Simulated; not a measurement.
# Does relaxation matter for the field gradients of RbTh3F13?

Start: a structure deposited in the COD, atoms as given.

Space group Pmc2_1 (No. 26); a = 8.1760, b = 7.4453, c = 8.6490 Å.

```
site  Wyckoff  site symmetry       x       y       z
  Rb       2b            m..  0.5000  0.8959  0.6959
 Th3       2a            m..  0.0000  0.8918  0.0000
 Th5       4c              1  0.7472  0.3980  0.8343
  F9       2a            m..  0.0000  0.5910  0.4600
 F11       2a            m..  0.0000  0.9630  0.7370
 F13       2b            m..  0.5000  0.7700  0.3660
 F15       4c              1  0.1970  0.8890  0.4570
 F19       4c              1  0.2560  0.8270  0.1440
 F23       4c              1  0.6980  0.5480  0.5960
 F27       2a            m..  0.0000  0.6360  0.1790
 F29       4c              1  0.8240  0.6960  0.8650
 F33       2b            m..  0.5000  0.5470  0.8480
```

One atom of each set is listed.

Computed with an electronic-structure code: DFT, PBE, plane waves and PAW, scalar-relativistic, 420 eV cutoff, Γ-centred 3×3×3 k-points, Fermi–Dirac smearing 0.02 eV.

The largest force at the start is 1.1 eV/Å. Relaxing the ions at fixed cell moves them by 0.130 Å at most (atom 34, F) and 0.041 Å rms.

```csv
site,moved (Å),first shell before,first shell after,V_zz before (10²¹ V/m²),η before
Rb,0.007,13 F at 2.89–3.72 Å; also 2 F at 4.13 Å,11 F at 2.80–3.38 Å; also 2 F at 3.73 Å,-3.37,0.79
Th3,0.001,9 F at 2.32–2.48 Å,9 F at 2.29–2.50 Å,-15.21,0.76
Th5,0.011,9 F at 2.31–2.48 Å,9 F at 2.33–2.49 Å,12.51,0.83
F9,0.069,"2 Th at 2.34 Å, angle 124°","2 Th at 2.33 Å, angle 125°",4.92,0.18
F11,0.034,"2 Th at 2.32–2.34 Å, angle 165°","2 Th at 2.29–2.36 Å, angle 166°",6.05,0.22
F13,0.034,"2 Th at 2.39 Å, angle 115°; also 1 Rb at 2.89 Å","2 Th at 2.40 Å, angle 114°; also 2 Rb at 2.89–2.96 Å",3.16,0.58
F15,0.018,"2 Th at 2.32–2.43 Å, angle 145°","2 Th at 2.33–2.41 Å, angle 145°",5.01,0.34
F23,0.023,"2 Th at 2.33–2.38 Å, angle 153°","2 Th at 2.34–2.38 Å, angle 152°",5.51,0.25
F29,0.020,"2 Th at 2.32–2.36 Å, angle 144°","2 Th at 2.34–2.35 Å, angle 144°",4.95,0.46
F33,0.130,"2 Th at 2.31 Å, angle 122°","2 Th at 2.37 Å, 1 Rb at 2.80 Å",4.28,0.45
```

(1) How do the gradients change?

Results:

(1) 

```
site  V_zz after  η after  change of V_zz
  Rb       -3.97     0.45           -0.60
 Th3      -18.27     0.31           -3.06
 Th5      -12.94     0.99               –
  F9        5.05     0.24           +0.13
 F11        5.94     0.20           -0.11
 F13        2.72     0.58           -0.44
 F15        5.15     0.31           +0.14
 F23        5.59     0.24           +0.08
 F29        5.00     0.46           +0.05
 F33        3.79     0.97           -0.49
```

The largest change of V_zz along a kept axis is on Th3, from -15.21 to -18.27. The whole tensor moves most on Th5, by 6.60 along its most changed direction. In per cent, |V_zz| changes by +18 on Rb, +20 on Th, -14 to +3 on F (all sites that start above 0.5, bar those whose gradient vanishes or changes sign or whose main axis turns by over 40°). Where |V_zz| stays above 0.1 and the axes keep their order, η moves most on F33, from 0.45 to 0.97. On Th5 the largest principal value lies along another axis in the second run, so the two V_zz can't be compared directly. The table leaves out 2 of the 12 sites, with |V_zz| up to 4.03; their tensors move by 0.11 at most along any direction. The statements above cover all sites.

Spin–orbit coupling is left out, which shifts gradients on Th by tens of per cent.

Run times: of two timed runs behind this (inputs of 34 atoms), the shorter took 88 s of wall time and the longer 3.7 min, on one thread of Intel Xeon Platinum 8559C (Emerald Rapids). Launch command: `dft run input.yaml --threads 1 --pin off --max-ram 3072MiB --backend cpu --events-out ev --progress --plain --runs-dir out`. The hosts were shared, and the program was a development build.
